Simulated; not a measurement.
# NbGeSb (P4/nmm): reference runs

Reference runs on NbGeSb: the cell as given and a disturbed copy.

Program: an electronic-structure code. These are calculated values, not measurements. Logs are shortened: lines on timing, memory, paths and dates and some standing lists are left out, and cuts for length are marked.

## 1. The crystal as given

Symmetry: P4/nmm, No. 129, tetragonal system. The conventional cell has a = 3.735 Å, b = 3.735 Å, c = 8.258 Å, α = 90.00°, β = 90.00°, γ = 90.00°. Around Sb (site symmetry 4mm) lie 5 Nb at 2.89 to 3.04 Å and 4 Sb at 3.24 Å. Nb (site symmetry 4mm) has 4 Ge at 2.75 Å and 5 Sb at 2.89 to 3.04 Å as nearest neighbours. Ge (site symmetry -4m2) is surrounded by 4 Ge at 2.64 Å and 4 Nb at 2.75 Å.

The cell comes from a database or a generator and needn't be the stable form of this composition.

## 2. Single point, PBE

input.yaml reads:

```yaml
crystal:
  lattice:
    - [3.73531131, 0.0, 0.0]
    - [0.0, 3.73531131, 0.0]
    - [0.0, 0.0, 8.2580047]
  atoms:
    - { symbol: Sb, position: [0.5, 0.0, 0.61357819] }
    - { symbol: Sb, position: [0.0, 0.5, 0.38642181] }
    - { symbol: Nb, position: [0.5, 0.0, 0.24513534] }
    - { symbol: Nb, position: [0.0, 0.5, 0.75486466] }
    - { symbol: Ge, position: [0.5, 0.5, 0.0] }
    - { symbol: Ge, position: [0.0, 0.0, 0.0] }
hamiltonian:
  xc: pbe
  pseudopotentials: { kind: paw }
kpoints:
  mp_grid: { grid: [7, 7, 4] }
scf:
  occupations: { method: fermi_dirac, width: 0.05 }
output:
  forces: true
  stress: true
  eigenvalues: true
```

Potentials or basis: built-in PAW.

Launch:

```console
> dft run input.yaml --threads 2 --pin off --max-ram 5120MiB --backend cpu --events-out ev --progress --plain --runs-dir out
```

Standard output:

```text
Warning: RAYON_NUM_THREADS=2 ignored (pool sized by the plan → 2); use --threads N
Engine: dft, aarch64-unknown-linux-gnu
Pseudopotentials: kind: paw
Pseudopotential: Sb, paw, valence charge 15, recommended cutoff 420 eV (normal), Sb.paw
Pseudopotential: Nb, paw, valence charge 13, recommended cutoff 420 eV (normal), Nb.paw
Pseudopotential: Ge, paw, valence charge 14, recommended cutoff 420 eV (normal), Ge.paw
Functional definition: PBE
  parameter kappa = 0.804
  parameter beta = 0.06672455060314922
  exchange = pbe_x(kappa = kappa, mu = beta*pi^2/3)
  correlation = pbe_c(beta = beta)
Crystal: 6 atoms, lattice volume = 115.220 Å³
Basis set: ecut = 420 eV, 2235 PW (Γ), exchange–correlation on 50×50×120 points (8 copies of the dense FFT grid, shifted against one another)
Bands: 51, of which v1, the nominal top of the filled ones, is band 42 counted from 1 (41 counted from 0)
Symmetry: 16 space group operations
Space group: P4/nmm (ITA 129), of the structure as read, at distance tolerance 4.9e-5 Å
k-points: 30 of 196
Non-local potential: Sb, projectors of the file, l = 0: 2, l = 1: 2, l = 2: 2, l = 3: 2
Non-local potential: Nb, projectors of the file, l = 0: 3, l = 1: 2, l = 2: 2, l = 3: 1
Non-local potential: Ge, projectors of the file, l = 0: 2, l = 1: 2, l = 2: 3, l = 3: 1
PAW form: soft (Blöchl's): semilocal exchange-correlation on the pseudo side does not see the compensation charge
PAW one-centre angular grid: Sb, 590 points (default); XC on 64 Gauss nodes
PAW one-centre angular grid: Nb, 590 points (default); XC on 64 Gauss nodes
PAW one-centre angular grid: Ge, 590 points (default); XC on 64 Gauss nodes
Initial density: superposition of atomic densities (neutral atoms: chi_scale 0, normalization atom), corrected by the library's trained network
Initial wavefunctions: pseudopotential atomic-orbital guess
Functional: x = pbe(κ = 0.804, μ = 0.2195149727645171), c = pbe(β = 0.06672455060314922)
SCF iter   1: F=—  HF=-30665.506821 eV  |F-HF|=—  |Δ(HF+E_count)|=         —  Δρ=4.04e-3  dr2=4.23e-2  ethr=1.77e-3  ⟨swp⟩=6.8  Hψ=6490  notcnv=0
preconditioner: auto → Kerker (q_TF=auto, 2.588 Å⁻¹)  [metal: Δε(μ)=0.060 eV  Ē_g=7.081 eV  σ=0.050 eV  W_gap=0.29  n_scr=38 (ndim 8)  ℏωp=18.3 eV  f_vac=0.000  D(μ)=1.60/eV (n_scr^D=4)]
SCF iter   2: F=—  HF=-30665.507424 eV  |F-HF|=—  |Δ(HF+E_count)|=   6.04e-4  Δρ=2.46e-3  dr2=2.15e-2  ethr=5.03e-5  ⟨swp⟩=1.1  Hψ=1783  notcnv=0  defer=4
SCF iter   3: F=—  HF=-30665.507033 eV  |F-HF|=—  |Δ(HF+E_count)|=   3.91e-4  Δρ=6.37e-4  dr2=1.67e-3  ethr=2.56e-5  ⟨swp⟩=2.0  Hψ=1708  notcnv=0  defer=6
SCF iter   4: F=—  HF=-30665.506634 eV  |F-HF|=—  |Δ(HF+E_count)|=   3.99e-4  Δρ=3.67e-4  dr2=2.96e-4  ethr=1.99e-6  ⟨swp⟩=2.0  Hψ=2168  notcnv=0  defer=6
SCF iter   5: F=—  HF=-30665.506627 eV  |F-HF|=—  |Δ(HF+E_count)|=   7.18e-6  Δρ=9.07e-5  dr2=1.51e-5  ethr=3.52e-7  ⟨swp⟩=2.0  Hψ=1751  notcnv=0  defer=5
SCF iter   6: F=—  HF=-30665.506645 eV  |F-HF|=—  |Δ(HF+E_count)|=   1.78e-5  Δρ=2.39e-5  dr2=6.59e-7  ethr=1.79e-8  ⟨swp⟩=2.0  Hψ=1872  notcnv=0  defer=6
SCF iter   7: F=-30665.506645 eV  HF=-30665.506645 eV  |F-HF|=3.30e-8  |Δ(HF+E_count)|=   5.38e-8  Δρ=8.18e-6  dr2=9.64e-8  ethr=1.19e-10  ⟨swp⟩=9.7  Hψ=6500  notcnv=0
SCF 1 converged in 7 iterations: F = -30665.506645 eV  dr2 = 9.64e-8
SCF converged after 7 iterations
Free energy (F): -30665.506645 eV
Harris-Foulkes:  -30665.506645 eV  (|F-HF|=3.30e-8)
Internal energy: -30665.492577 eV  (E = F + TS)
E sigma→0 (E₀):  -30665.499611 eV
Entropy (-TS):   -0.014068 eV (-2.345 meV/atom)
Fermi energy:    15.223523 eV
--- Per-component energies (eV) ---
  E_band       = -526.829585
  E_kinetic    = 1430.518053
  E_local      = -8423.497156  (includes V_loc(G=0)·N_el)
  E_nonlocal   = 1806.445576
  E_hartree    = 3625.036912
  E_xc         = -781.997777
  E_vxc        = -752.115855  (∫ρ·V_xc dr)
  E_paw        = -19342.569553  (= ΣΔE_a)
  E_vpaw       = -1838.251642  (= ΣTr[D̂ρ^β])
  E_aug_tail   = 0.000639  (compensation charges beyond the density's cutoff)
  E_ewald      = -8979.429271
  E_smearing   = -0.014068  (= −TS)
  E_closure    = 0.000000  (closes the sum)
  Σ components = -30665.506645   (vs F -30665.506645, Δ=0.00e0)
--- Forces (eV/Å), atoms counted from 1 ---
  atom   1  Sb     0.00000000     0.00000000     0.01618244
  atom   2  Sb     0.00000000     0.00000000    -0.01618244
  atom   3  Nb     0.00000000     0.00000000     0.05471602
  atom   4  Nb     0.00000000     0.00000000    -0.05471602
  atom   5  Ge     0.00000000     0.00000000     0.00000000
  atom   6  Ge     0.00000000     0.00000000     0.00000000
  max |Σ_I F_I| component: 0.00e0 eV/Å
--- Stress (GPa, compression-positive) ---
        1.245495       0.000000       0.000000
        0.000000       1.245495       0.000000
        0.000000       0.000000       1.396681
  P = ⅓ Tr σ = 1.2959 GPa (12.959 kbar)
--- Band table (eV; the first three rows and the last of 30) ---
  k-point 0: bands = ["-39.9462", "-39.9459", "-16.0692", "-16.0692", "-16.0659", "-16.0659", "-16.0338", "-16.0318", "-13.9182", "-13.9096", "-13.9032", "-13.9032", "-13.8895", "-13.8678", "-13.8630", "-13.8577", "-13.8390", "-13.8390", "-9.7148", "-9.6114", "-9.4914", "-9.4742", "-9.4742", "-9.4146", "-9.3863", "-9.3863", "-9.3387", "-9.3176", "2.2815", "3.6643", "5.6447", "10.7164", "10.7902", "11.5290", "11.8763", "11.8763", "12.6614", "13.3191", "13.3191", "14.5426", "14.7377", "14.7377", "15.1735", "15.7010", "15.7733", "16.3733", "17.6660", "17.6660", "18.7722", "19.2201", "19.2201"]
  k-point 1: bands = ["-39.9462", "-39.9459", "-16.0689", "-16.0689", "-16.0662", "-16.0662", "-16.0386", "-16.0269", "-13.9183", "-13.9096", "-13.9032", "-13.9032", "-13.8895", "-13.8678", "-13.8630", "-13.8577", "-13.8390", "-13.8390", "-9.7148", "-9.6114", "-9.4914", "-9.4742", "-9.4742", "-9.4146", "-9.3863", "-9.3863", "-9.3387", "-9.3176", "2.4148", "3.3471", "5.9842", "9.9526", "10.7262", "11.9325", "11.9325", "12.4918", "12.6068", "13.0761", "13.0761", "14.7625", "15.1667", "15.1667", "15.3167", "15.7089", "15.7365", "15.7651", "17.2322", "17.2322", "18.3845", "19.3957", "19.3957"]
  k-point 2: bands = ["-39.9461", "-39.9460", "-16.0685", "-16.0685", "-16.0666", "-16.0666", "-16.0410", "-16.0246", "-13.9183", "-13.9096", "-13.9032", "-13.9032", "-13.8895", "-13.8678", "-13.8630", "-13.8577", "-13.8390", "-13.8390", "-9.7148", "-9.6115", "-9.4914", "-9.4742", "-9.4742", "-9.4146", "-9.3863", "-9.3863", "-9.3387", "-9.3176", "2.7158", "2.9018", "6.3175", "9.4350", "10.7363", "12.0039", "12.0039", "12.5550", "12.8685", "12.8685", "13.2624", "14.9200", "15.1533", "15.4688", "15.7204", "15.7247", "15.7247", "15.7532", "16.6579", "16.6579", "17.8812", "19.1302", "19.5440"]
  k-point 29: bands = ["-39.9389", "-39.9389", "-16.1428", "-16.1422", "-16.1360", "-16.1353", "-16.0227", "-16.0220", "-13.9191", "-13.9131", "-13.8847", "-13.8788", "-13.8667", "-13.8658", "-13.8515", "-13.8501", "-13.8345", "-13.8301", "-9.5979", "-9.5811", "-9.5016", "-9.4918", "-9.4835", "-9.4792", "-9.3835", "-9.3791", "-9.3497", "-9.3394", "5.7912", "5.9962", "6.3725", "6.9298", "9.0571", "9.8011", "9.9079", "10.2593", "12.5314", "12.5895", "12.8220", "12.8282", "12.9832", "13.0813", "16.4217", "16.4305", "16.7166", "16.7696", "17.6809", "18.1892", "18.5915", "19.1248", "19.1398"]
```

Wall time 4.3 s (2 threads of Arm Neoverse V2, shared host); peak memory 0.48 GiB.

What came out:

- Free energy: -30665.5066 eV
- Pressure: 1.3 GPa
- Largest force: 0.055 eV/Å
- Band gap on the k mesh: none (metal or under the smearing width)

Forces in eV/Å, atoms in the order of the input:
```
Sb   0.000  0.000  0.016
Sb   0.000  0.000 -0.016
Nb   0.000  0.000  0.055
Nb   0.000  0.000 -0.055
Ge   0.000  0.000  0.000
Ge   0.000  0.000  0.000
```

Stress tensor (GPa, compression positive):
```
1.25 0.00 0.00
0.00 1.25 0.00
0.00 0.00 1.40
```

Levels at points of the mesh, in eV from the Fermi level:
```tsv
k point	band 40	band 41	band 42	band 43	band 44	band 45
(0.00, 0.00, 0.00)	-0.68	-0.49	-0.49	-0.05	0.48	0.55
(0.00, 0.00, -0.50)	-0.30	-0.07	0.25	0.50	0.50	0.50
```

Spin-orbit coupling is left out, which matters for the levels of Sb.

## 3. Single point, PBE (atoms moved at random, drawn with an rms of 0.05 Å)

input.yaml reads:

```yaml
crystal:
  lattice:
    - [3.73531131, 0.0, 0.0]
    - [0.0, 3.73531131, 0.0]
    - [0.0, 0.0, 8.2580047]
  atoms:
    - { symbol: Sb, position: [0.509054, -0.003733, 0.607575] }
    - { symbol: Sb, position: [0.008629, 0.494601, 0.38721] }
    - { symbol: Nb, position: [0.49055, -0.004402, 0.242378] }
    - { symbol: Nb, position: [0.00826, 0.517685, 0.756637] }
    - { symbol: Ge, position: [0.489335, 0.483348, 0.005619] }
    - { symbol: Ge, position: [0.001208, 0.000398, 0.001117] }
hamiltonian:
  xc: pbe
  pseudopotentials: { kind: paw }
kpoints:
  mp_grid: { grid: [7, 7, 4] }
scf:
  occupations: { method: fermi_dirac, width: 0.05 }
output:
  forces: true
  stress: true
  eigenvalues: true
```

Potentials or basis: built-in PAW.

Launch:

```console
> dft run input.yaml --threads 2 --pin off --max-ram 5120MiB --backend cpu --events-out ev --progress --plain --runs-dir out
```

It took 22 s on 2 threads of Arm Neoverse V2, shared host; peak memory 0.65 GiB.

The run converged. Its results:

| Quantity | Value |
| --- | --- |
| Free energy | -30665.3967 eV |
| Pressure | 1.7 GPa |
| Largest force | 0.896 eV/Å |
| Band gap on the k mesh | none (metal or under the smearing width) |

Forces on the atoms (eV/Å):
```
Sb  -0.072  0.435  0.536
Sb  -0.373  0.080 -0.142
Nb   0.544 -0.192  0.686
Nb  -0.145 -0.716 -0.319
Ge   0.395  0.555 -0.528
Ge  -0.350 -0.161 -0.234
```

Stress tensor (GPa, compression positive):
```
 1.35  0.03 -0.01
 0.03  1.79 -0.63
-0.01 -0.63  2.04
```

Levels at points of the mesh, in eV from the Fermi level:
| k point | band 39 | band 40 | band 41 | band 42 | band 43 | band 44 | band 45 | band 46 |
| --- | --- | --- | --- | --- | --- | --- | --- | --- |
| (0.00, 0.00, 0.00) | -1.92 | -0.78 | -0.51 | -0.46 | 0.03 | 0.50 | 0.62 | 1.09 |
| (0.00, 0.00, -0.50) | -1.89 | -0.45 | -0.12 | 0.27 | 0.43 | 0.51 | 0.66 | 0.69 |
